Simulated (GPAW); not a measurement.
# GaAs (P6_3mc) in GPAW: a series of runs

One crystal, GaAs, is run at these levels: revTPSS+D3(BJ), BLYP+D3(BJ), PBE, AM05, r2SCAN; tasks: relaxation of cell and atoms, single point.

Everything below comes from runs of GPAW 26.7.0. Logs are shortened: lines on timing, memory, paths and dates and some standing lists are left out, and cuts for length are marked. The log counts tension as positive stress, the text compression.

**1. Starting point**

The structure is hexagonal, space group P6_3mc (No. 186). Conventional cell: a = 3.994 Å, b = 3.994 Å, c = 6.586 Å, α = 90.00°, β = 90.00°, γ = 120.00°. As (site symmetry 3m) has 4 Ga at 2.45 to 2.46 Å as nearest neighbours. Around Ga (site symmetry 3m) lie 4 As at 2.45 to 2.46 Å.

Measurements of this composition are mostly on another form, of space group No. 216.

**2. Relaxation of cell and atoms, revTPSS+D3(BJ), target pressure -2 GPa, at which the enthalpy is minimised**

File run.py:

```python
from ase.calculators.mixing import SumCalculator
from ase.filters import FrechetCellFilter
from ase.io import read, write
from ase.optimize import BFGS
from ase.units import GPa
from dftd3.ase import DFTD3
from gpaw import GPAW, PW

atoms = read('GaAs.xyz')

calc = GPAW(mode=PW(600),
            xc='MGGA_X_REVTPSS+MGGA_C_REVTPSS',
            kpts={'size': (6, 6, 3), 'gamma': True},
            occupations={'name': 'fermi-dirac', 'width': 0.05},
            nbands=18,
            convergence={'density': 1e-05, 'energy': 1e-05},
            eigensolver='davidson',
            maxiter=150,
            txt='gpaw.txt')
atoms.calc = SumCalculator([calc, DFTD3(method='revtpss', damping='d3bj')])
opt = BFGS(FrechetCellFilter(atoms, scalar_pressure=-2 * GPa), trajectory='relax.traj', logfile='-')
done = opt.run(fmax=0.02, steps=60)
calc.write('gs.gpw')
write('result.traj', atoms)
print('Converged:', done)
print('Cell:', atoms.cell.cellpar().round(4))
print('Volume:', round(atoms.get_volume(), 4))
print(atoms.get_scaled_positions().round(5))
```

File GaAs.xyz:

```xyz
4
Lattice="3.9935904432 0.0000000000 0.0000000000 -1.9967952216 3.4585507761 0.0000000000 0.0000000000 0.0000000000 6.5861091900" Properties=species:S:1:pos:R:3 pbc="T T T"
As     1.9967952218      1.1528502586      5.7563641512
As    -0.0000000002      2.3057005175      2.4633095562
Ga     1.9967952218      1.1528502586      3.2929498759
Ga    -0.0000000002      2.3057005175      6.5860044709
```

Potentials or basis: GPAW PAW data sets (gpaw-data 1.2.1), pw.

On the command line:

```console
OMP_NUM_THREADS=1 python run.py
```

gpaw.txt:

```text
__  _  _
 | _ |_)|_||  |
 |__||  | ||/\| - 26.7.0

Input parameters:
  mode=PW(ecut=600.0),
  convergence={'density': 1e-05, 'energy': 1e-05},
  eigensolver=Davidson(niter=2),
  kpts=MonkhorstPack(size=(6, 6, 3), gamma=True),
  maxiter=150,
  nbands=18,
  occupations=Occupations(name='fermi-dirac', width=0.05),
  xc=XC(name='MGGA_X_REVTPSS+MGGA_C_REVTPSS')

Diagonalizing LCAO Hamiltonian
Converting LCAO to pw mode

        Ga
            As

            Ga
        As

Atoms  # Å, Bohr magnetons
|   | symbol |         x |        y |        z |    initial magnetic moments |
|---|--------|-----------|----------|----------|-----------------------------|
| 0 |     As |  1.996795 | 1.152850 | 5.756364 | ( 0.0000,  0.0000,  0.0000) |
| 1 |     As | -0.000000 | 2.305701 | 2.463310 | ( 0.0000,  0.0000,  0.0000) |
| 2 |     Ga |  1.996795 | 1.152850 | 3.292950 | ( 0.0000,  0.0000,  0.0000) |
| 3 |     Ga | -0.000000 | 2.305701 | 6.586004 | ( 0.0000,  0.0000,  0.0000) |

Unit cell  # Å
| periodic |         x |        y |        z |  lengths |     angles |
|----------|-----------|----------|----------|----------|------------|
|      yes |  3.993590 | 0.000000 | 0.000000 | 3.993590 |  90.000000 |
|      yes | -1.996795 | 3.458551 | 0.000000 | 3.993590 |  90.000000 |
|      yes |  0.000000 | 0.000000 | 6.586109 | 6.586109 | 120.000000 |

Number of symmetries: 6
Symmetry operations  # r_c * U_cc + t_c -> r_c
|   | kind |            matrix            |
|---|------|------------------------------|
| 0 |  σ   |  1, 1, 0,  0,-1, 0,  0, 0, 1 |
| 1 |  E   |  1, 0, 0,  0, 1, 0,  0, 0, 1 |
| 2 |  C3  |  0, 1, 0, -1,-1, 0,  0, 0, 1 |
| 3 |  σ   |  0,-1, 0, -1, 0, 0,  0, 0, 1 |
| 4 |  σ   | -1, 0, 0,  1, 1, 0,  0, 0, 1 |
| 5 |  C3  | -1,-1, 0,  1, 0, 0,  0, 0, 1 |

BZ-sampling:
  Number of BZ points: 108
  Number of IBZ points: 17
[... 118 lines left out ...]
xc functional:
  name: MGGA_X_REVTPSS+MGGA_C_REVTPSS with 2 nearest neighbor stencil

convergence criteria:
- Maximum integral of absolute [dens]ity change: 1e-05 electrons / valence electron
- Maximum [total energy] change in last 3 cyles: 1e-05 eV / valence electron
- Maximum integral of absolute [eigenst]ate change: 4e-08 eV^2 / valence electron
maximum number of iterations: 150

SCF iterations
|iter     | |      energy | eigst |  dens |
|---------|-|-------------|-------|-------|
|iter:   1| |   89.412958 | +2.25 |       |
|iter:   2| |   12.646389 | +0.04 | -0.95 |
|iter:   3| |   12.631759 | -2.08 | -0.90 |
|iter:   4| |   12.675864 | -2.12 | -0.97 |
|iter:   5| |   12.597611 | -2.35 | -1.27 |
|iter:   6| |   12.607425 | -3.30 | -1.47 |
|iter:   7| |   12.620102 | -3.55 | -1.66 |
|iter:   8| |   12.620760 | -4.83 | -1.81 |
|iter:   9| |   12.622088 | -4.87 | -1.85 |
|iter:  10| |   12.621939 | -5.71 | -1.92 |
|iter:  11| |   12.622583 | -4.13 | -1.95 |
|iter:  12| |   12.621488 | -4.27 | -2.25 |
|iter:  13| |   12.621264 | -5.09 | -2.85 |
|iter:  14| |   12.621258 | -6.36 | -3.73 |
|iter:  15| |   12.621257c| -7.25 | -4.14 |
|iter:  16| |   12.621257c| -8.47c| -4.90 |
|iter:  17| |   12.621257c| -9.35c| -5.14c|

Converged in 17 steps
Energy contributions relative to reference atoms: (reference = -228775.290258)
[... 38 lines left out ...]
Gap: 0.719 eV
Transition (v -> c):
  (s=0, k=0, n=7, [0.00, 0.00, 0.00]) -> (s=0, k=0, n=8, [0.00, 0.00, 0.00])
No difference between direct/indirect transitions

Stress tensor  # eV/Ang^3
|         x |         y |         z |
|-----------|-----------|-----------|
| -0.009229 | -0.000000 |  0.000000 |
| -0.000000 | -0.009229 | -0.000000 |
|  0.000000 | -0.000000 | -0.007418 |

Forces  # eV/Ang
|        x |       y |        z |
|----------|---------|----------|
| -0.00000 | 0.00000 | -0.01960 |  # As   0
|  0.00000 | 0.00000 | -0.01963 |  # As   1
| -0.00000 | 0.00000 |  0.01961 |  # Ga   2
|  0.00000 | 0.00000 |  0.01962 |  # Ga   3

Interpolating wave functions to new cell

        Ga
            As

            Ga
        As

Atoms  # Å, Bohr magnetons
|   | symbol |         x |        y |        z |    initial magnetic moments |
|---|--------|-----------|----------|----------|-----------------------------|
| 0 |     As |  1.997254 | 1.153115 | 5.756671 | ( 0.0000,  0.0000,  0.0000) |
| 1 |     As | -0.000000 | 2.306230 | 2.463241 | ( 0.0000,  0.0000,  0.0000) |
| 2 |     Ga |  1.997254 | 1.153115 | 3.293673 | ( 0.0000,  0.0000,  0.0000) |
| 3 |     Ga | -0.000000 | 2.306230 | 6.587102 | ( 0.0000,  0.0000,  0.0000) |

Unit cell  # Å
| periodic |         x |        y |         z |  lengths |     angles |
|----------|-----------|----------|-----------|----------|------------|
|      yes |  3.994508 | 0.000000 | -0.000000 | 3.994508 |  90.000000 |
|      yes | -1.997254 | 3.459345 |  0.000000 | 3.994508 |  90.000000 |
|      yes | -0.000000 | 0.000000 |  6.586858 | 6.586858 | 120.000000 |

Number of symmetries: 6
Symmetry operations  # r_c * U_cc + t_c -> r_c
|   | kind |            matrix            |
|---|------|------------------------------|
| 0 |  σ   |  1, 1, 0,  0,-1, 0,  0, 0, 1 |
| 1 |  E   |  1, 0, 0,  0, 1, 0,  0, 0, 1 |
| 2 |  C3  |  0, 1, 0, -1,-1, 0,  0, 0, 1 |
| 3 |  σ   |  0,-1, 0, -1, 0, 0,  0, 0, 1 |
| 4 |  σ   | -1, 0, 0,  1, 1, 0,  0, 0, 1 |
| 5 |  C3  | -1,-1, 0,  1, 0, 0,  0, 0, 1 |

BZ-sampling:
  Number of BZ points: 108
  Number of IBZ points: 17
[... 213 lines left out ...]
            Ga
        As

Atoms  # Å, Bohr magnetons
|   | symbol |         x |        y |        z |    initial magnetic moments |
|---|--------|-----------|----------|----------|-----------------------------|
| 0 |     As |  1.999872 | 1.154627 | 5.759276 | ( 0.0000,  0.0000,  0.0000) |
| 1 |     As | -0.000000 | 2.309254 | 2.463458 | ( 0.0000,  0.0000,  0.0000) |
| 2 |     Ga |  1.999872 | 1.154627 | 3.297614 | ( 0.0000,  0.0000,  0.0000) |
| 3 |     Ga | -0.000000 | 2.309254 | 6.593429 | ( 0.0000,  0.0000,  0.0000) |

Unit cell  # Å
| periodic |         x |         y |         z |  lengths |     angles |
|----------|-----------|-----------|-----------|----------|------------|
|      yes |  3.999745 |  0.000000 | -0.000000 | 3.999745 |  90.000000 |
|      yes | -1.999872 |  3.463881 | -0.000000 | 3.999745 |  90.000000 |
|      yes | -0.000000 | -0.000000 |  6.591622 | 6.591622 | 120.000000 |

Number of symmetries: 6
Symmetry operations  # r_c * U_cc + t_c -> r_c
|   | kind |            matrix            |
|---|------|------------------------------|
| 0 |  σ   |  1, 1, 0,  0,-1, 0,  0, 0, 1 |
| 1 |  E   |  1, 0, 0,  0, 1, 0,  0, 0, 1 |
| 2 |  C3  |  0, 1, 0, -1,-1, 0,  0, 0, 1 |
| 3 |  σ   |  0,-1, 0, -1, 0, 0,  0, 0, 1 |
| 4 |  σ   | -1, 0, 0,  1, 1, 0,  0, 0, 1 |
| 5 |  C3  | -1,-1, 0,  1, 0, 0,  0, 0, 1 |

BZ-sampling:
  Number of BZ points: 108
  Number of IBZ points: 17
[... 213 lines left out ...]
            Ga
        As

Atoms  # Å, Bohr magnetons
|   | symbol |         x |        y |        z |    initial magnetic moments |
|---|--------|-----------|----------|----------|-----------------------------|
| 0 |     As |  2.000206 | 1.154819 | 5.760253 | ( 0.0000,  0.0000,  0.0000) |
| 1 |     As | -0.000000 | 2.309639 | 2.463957 | ( 0.0000,  0.0000,  0.0000) |
| 2 |     Ga |  2.000206 | 1.154819 | 3.297959 | ( 0.0000,  0.0000,  0.0000) |
| 3 |     Ga | -0.000000 | 2.309639 | 6.594254 | ( 0.0000,  0.0000,  0.0000) |

Unit cell  # Å
| periodic |         x |         y |         z |  lengths |     angles |
|----------|-----------|-----------|-----------|----------|------------|
|      yes |  4.000411 |  0.000000 |  0.000000 | 4.000411 |  90.000000 |
|      yes | -2.000206 |  3.464458 | -0.000000 | 4.000411 |  90.000000 |
|      yes |  0.000000 | -0.000000 |  6.592585 | 6.592585 | 120.000000 |

Number of symmetries: 6
Symmetry operations  # r_c * U_cc + t_c -> r_c
|   | kind |            matrix            |
|---|------|------------------------------|
| 0 |  σ   |  1, 1, 0,  0,-1, 0,  0, 0, 1 |
| 1 |  E   |  1, 0, 0,  0, 1, 0,  0, 0, 1 |
| 2 |  C3  |  0, 1, 0, -1,-1, 0,  0, 0, 1 |
| 3 |  σ   |  0,-1, 0, -1, 0, 0,  0, 0, 1 |
| 4 |  σ   | -1, 0, 0,  1, 1, 0,  0, 0, 1 |
| 5 |  C3  | -1,-1, 0,  1, 0, 0,  0, 0, 1 |

BZ-sampling:
  Number of BZ points: 108
  Number of IBZ points: 17
[... 127 lines left out ...]
SCF iterations
|iter     | |      energy | eigst |  dens |
|---------|-|-------------|-------|-------|
|iter:   1| | -149.871987 |       |       |
|iter:   2| |   12.792575 | +0.42 | -0.64 |
|iter:   3| |   12.618780 | -1.03 | -1.96 |
|iter:   4| |   12.613888 | -2.16 | -1.89 |
|iter:   5| |   12.613979 | -3.20 | -1.90 |
|iter:   6| |   12.615819 | -4.22 | -1.93 |
|iter:   7| |   12.616924 | -4.91 | -2.04 |
|iter:   8| |   12.617110 | -6.00 | -2.16 |
|iter:   9| |   12.617390 | -6.11 | -2.20 |
|iter:  10| |   12.617572 | -6.28 | -2.26 |
|iter:  11| |   12.617590 | -7.42c| -2.31 |
|iter:  12| |   12.618143 | -4.94 | -2.32 |
|iter:  13| |   12.618177 | -5.62 | -2.80 |
|iter:  14| |   12.618175c| -6.74 | -3.66 |
|iter:  15| |   12.618175c| -7.92c| -4.14 |
|iter:  16| |   12.618175c| -8.66c| -4.79 |
|iter:  17| |   12.618175c| -9.57c| -5.33c|

Converged in 17 steps
Energy contributions relative to reference atoms: (reference = -228775.290258)

Energy contributions:
  Kinetic:          35.565183
  Coulomb:         -30.759070
  Zero:              0.013529
  External:          0.000000
  Xc:                7.798546
  Entropy:          -0.000024
  Spinorbit:         0.000000
  ----------------------------
  Free energy:      12.618163
  Extrapolated:     12.618175
[... 31 lines left out ...]
Stress tensor  # eV/Ang^3
|         x |         y |         z |
|-----------|-----------|-----------|
| -0.006536 |  0.000000 | -0.000000 |
|  0.000000 | -0.006536 | -0.000000 |
| -0.000000 | -0.000000 | -0.006539 |

Forces  # eV/Ang
|        x |        y |        z |
|----------|----------|----------|
| -0.00000 | -0.00000 |  0.02254 |  # As   0
|  0.00000 |  0.00000 |  0.02288 |  # As   1
|  0.00000 |  0.00000 | -0.02262 |  # Ga   2
|  0.00000 | -0.00000 | -0.02280 |  # Ga   3

# Writing to gs.gpw (mode='')
```

Run time: 4.3 min. Hardware: 1 thread of Arm Neoverse V2, shared host; peak memory 0.52 GiB.

What came out:

```
Free energy                                            : 11.0166 eV
Relaxed volume                                         : 22.84 Å³/atom
Relaxed cell                                           : a = 4.000 Å, b = 4.000 Å, c = 6.593 Å, α = 90.00°, β = 90.00°, γ = 120.00°
Space group after relaxing (to 0.05 Å)                 : P6_3mc (No. 186)
Energy change on relaxing (the enthalpy is what falls) : +1.1 meV/atom
Ionic steps                                            : 4
Pressure after relaxing                                : -1.9 GPa
Largest force after relaxing                           : 0.018 eV/Å
Band gap on the k mesh                                 : 0.68 eV, direct
Dispersion energy per atom                             : -0.400 eV
```

Forces on the atoms (eV/Å):
```
As   0.000  0.000  0.018
As   0.000  0.000  0.018
Ga   0.000  0.000 -0.018
Ga   0.000  0.000 -0.018
```

The path:
```tsv
step	energy change (eV)	largest force (eV/Å)	pressure (GPa)	volume (Å³)
1	0.0000	0.0244	-1.62	90.97
2	0.0005	0.0164	-1.66	91.02
3	0.0039	0.0203	-1.90	91.32
4	0.0044	0.0180	-1.93	91.37
```

Final structure:
```cif
data_structure
_symmetry_space_group_name_H-M 'P 1'
_symmetry_Int_Tables_number 1
_cell_length_a 4.0004
_cell_length_b 4.0004
_cell_length_c 6.5926
_cell_angle_alpha 90.000
_cell_angle_beta 90.000
_cell_angle_gamma 120.000
_cell_volume 91.37
loop_
_atom_site_label
_atom_site_type_symbol
_atom_site_fract_x
_atom_site_fract_y
_atom_site_fract_z
_atom_site_occupancy
As1 As 0.66667 0.33333 0.87375 1
As2 As 0.33333 0.66667 0.37375 1
Ga1 Ga 0.66667 0.33333 0.50025 1
Ga2 Ga 0.33333 0.66667 0.00025 1
```

Levels at points of the mesh, in eV from the valence-band top:
| k point | band 6 | band 7 | band 8 | band 9 | band 10 | band 11 |
| --- | --- | --- | --- | --- | --- | --- |
| (0.00, 0.00, 0.00) | -0.20 | 0.00 | 0.00 | 0.68 | 0.81 | 3.59 |
| (0.50, 0.50, 0.00) | -2.74 | -2.48 | -1.22 | 1.33 | 2.42 | 3.78 |

Caveat: the real-space grid changes only in steps as the cell moves; the PAW data sets were made with another functional, which shifts forces and pressure a little; an odd mesh through Γ misses points on the zone boundary, where band edges often lie.

**3. Relaxation of cell and atoms, BLYP+D3(BJ)**

File run.py:

```python
from ase.calculators.mixing import SumCalculator
from ase.filters import FrechetCellFilter
from ase.io import read, write
from ase.optimize import LBFGS
from dftd3.ase import DFTD3
from gpaw import GPAW, PW, setup_paths

setup_paths.insert(0, '.')

atoms = read('POSCAR')

calc = GPAW(mode=PW(600),
            xc='BLYP',
            kpts={'size': (6, 6, 3), 'gamma': True},
            occupations={'name': 'fermi-dirac', 'width': 0.05},
            nbands=18,
            convergence={'density': 1e-05, 'energy': 1e-05},
            eigensolver='davidson',
            maxiter=150,
            txt='gpaw.txt')
atoms.calc = SumCalculator([calc, DFTD3(method='blyp', damping='d3bj')])
opt = LBFGS(FrechetCellFilter(atoms), trajectory='relax.traj', logfile='-')
done = opt.run(fmax=0.05, steps=40)
calc.write('gs.gpw')
write('result.traj', atoms)
print('Converged:', done)
print('Cell:', atoms.cell.cellpar().round(4))
print('Volume:', round(atoms.get_volume(), 4))
print(atoms.get_scaled_positions().round(5))
```

File POSCAR:

```
GaAs
1.0
    3.9935904432      0.0000000000      0.0000000000
   -1.9967952216      3.4585507761      0.0000000000
    0.0000000000      0.0000000000      6.5861091900
As Ga
2 2
Direct
    0.6666666667      0.3333333333      0.8740159000
    0.3333333333      0.6666666667      0.3740159000
    0.6666666667      0.3333333333      0.4999841000
    0.3333333333      0.6666666667      0.9999841000
```

Potentials or basis: PAW data sets generated in the run's folder for this functional, pw.

On the command line:

```console
gpaw-setup -f BLYP As Ga
OMP_NUM_THREADS=1 python run.py
```

gpaw.txt:

```text
__  _  _
 | _ |_)|_||  |
 |__||  | ||/\| - 26.7.0

Input parameters:
  mode=PW(ecut=600.0),
  convergence={'density': 1e-05, 'energy': 1e-05},
  eigensolver=Davidson(niter=2),
  kpts=MonkhorstPack(size=(6, 6, 3), gamma=True),
  maxiter=150,
  nbands=18,
  occupations=Occupations(name='fermi-dirac', width=0.05),
  xc=XC(name='BLYP')

Diagonalizing LCAO Hamiltonian
Converting LCAO to pw mode

        Ga
            As

            Ga
        As
[... 157 lines left out ...]
SCF iterations
|iter     | |      energy | eigst |  dens |
|---------|-|-------------|-------|-------|
|iter:   1| |  -13.925172 | -0.54 |       |
|iter:   2| |  -13.876446 | -2.62 | -0.86 |
|iter:   3| |  -13.642081 | -1.91 | -0.89 |
|iter:   4| |  -13.641616 | -3.83 | -1.56 |
|iter:   5| |  -13.641927 | -4.57 | -1.94 |
|iter:   6| |  -13.641920 | -5.57 | -2.84 |
|iter:   7| |  -13.641922c| -6.85 | -3.54 |
|iter:   8| |  -13.641922c| -7.61c| -3.82 |
[... 93 lines left out ...]
| 3 |  σ   |  0,-1, 0, -1, 0, 0,  0, 0, 1 |
| 4 |  σ   | -1, 0, 0,  1, 1, 0,  0, 0, 1 |
| 5 |  C3  | -1,-1, 0,  1, 0, 0,  0, 0, 1 |
[... 187 lines left out ...]
Stress tensor  # eV/Ang^3
|         x |         y |         z |
|-----------|-----------|-----------|
| -0.043455 |  0.000000 | -0.000000 |
|  0.000000 | -0.043455 | -0.000000 |
| -0.000000 | -0.000000 | -0.043499 |

Forces  # eV/Ang
|        x |       y |        z |
|----------|---------|----------|
| -0.00000 | 0.00000 | -0.01857 |  # As   0
|  0.00000 | 0.00000 | -0.01864 |  # As   1
| -0.00000 | 0.00000 |  0.01860 |  # Ga   2
|  0.00000 | 0.00000 |  0.01864 |  # Ga   3

Interpolating wave functions to new cell
[... 221 lines left out ...]
Stress tensor  # eV/Ang^3
|         x |         y |         z |
|-----------|-----------|-----------|
| -0.035008 |  0.000000 |  0.000000 |
|  0.000000 | -0.035008 |  0.000000 |
|  0.000000 |  0.000000 | -0.036674 |

Forces  # eV/Ang
|        x |        y |        z |
|----------|----------|----------|
|  0.00000 | -0.00000 |  0.05348 |  # As   0
| -0.00000 |  0.00000 |  0.05362 |  # As   1
|  0.00000 |  0.00000 | -0.05353 |  # Ga   2
| -0.00000 |  0.00000 | -0.05361 |  # Ga   3

Interpolating wave functions to new cell
[... 219 lines left out ...]
Stress tensor  # eV/Ang^3
|         x |         y |         z |
|-----------|-----------|-----------|
| -0.034596 |  0.000000 | -0.000000 |
|  0.000000 | -0.034596 |  0.000000 |
| -0.000000 |  0.000000 | -0.035790 |

Forces  # eV/Ang
|       x |        y |        z |
|---------|----------|----------|
| 0.00000 | -0.00000 |  0.04408 |  # As   0
| 0.00000 | -0.00000 |  0.04402 |  # As   1
| 0.00000 |  0.00000 | -0.04407 |  # Ga   2
| 0.00000 |  0.00000 | -0.04404 |  # Ga   3

# Writing to gs.gpw (mode='')
```

stdout:

```text
Step          Energy          fmax
LBFGS:    0      -16.595210        0.204501
LBFGS:    1      -16.596861        0.188141
LBFGS:    2      -16.602735        0.055625
LBFGS:    3      -16.602864        0.036795
Converged: True
Cell: [  4.0182   4.0182   6.6324  90.      90.     120.    ]
Volume: 92.7381
[[6.6667e-01 3.3333e-01 8.7341e-01]
 [3.3333e-01 6.6667e-01 3.7341e-01]
 [6.6667e-01 3.3333e-01 5.0059e-01]
 [3.3333e-01 6.6667e-01 5.9000e-04]]
```

It took 44 s on 1 thread of Arm Neoverse V2, shared host; peak memory 0.22 GiB.

What came out:

- Free energy: -16.6033 eV
- Relaxed volume: 23.18 Å³/atom
- Relaxed cell: a = 4.018 Å, b = 4.018 Å, c = 6.632 Å, α = 90.00°, β = 90.00°, γ = 120.00°
- Space group after relaxing (to 0.05 Å): P6_3mc (No. 186)
- Energy gained by relaxing: 1.9 meV/atom
- Ionic steps: 4
- Pressure after relaxing: 0.0 GPa
- Largest force after relaxing: 0.032 eV/Å
- Band gap on the k mesh: 0.21 eV, direct
- Dispersion energy per atom: -0.723 eV

Forces in eV/Å, atoms in the order of the input:
```
As   0.000  0.000  0.032
As   0.000  0.000  0.032
Ga   0.000  0.000 -0.032
Ga   0.000  0.000 -0.032
```

Step by step:
| step | energy change (eV) | largest force (eV/Å) | pressure (GPa) | volume (Å³) |
| --- | --- | --- | --- | --- |
| 1 | 0.0000 | 0.0435 | 1.39 | 90.97 |
| 2 | -0.0017 | 0.0308 | 1.23 | 91.16 |
| 3 | -0.0075 | 0.0415 | 0.13 | 92.63 |
| 4 | -0.0077 | 0.0320 | 0.05 | 92.74 |

Final structure:
```yaml
crystal:
  lattice:
    - [4.01818, 0.00000, 0.00000]
    - [-2.00909, 3.47985, 0.00000]
    - [0.00000, 0.00000, 6.63235]
  atoms:
    - { symbol: As, position: [0.66667, 0.33333, 0.87341] }
    - { symbol: As, position: [0.33333, 0.66667, 0.37341] }
    - { symbol: Ga, position: [0.66667, 0.33333, 0.50059] }
    - { symbol: Ga, position: [0.33333, 0.66667, 0.00059] }
```

Caveat: the real-space grid changes only in steps as the cell moves.

(Part 1 of 2 ends here.)
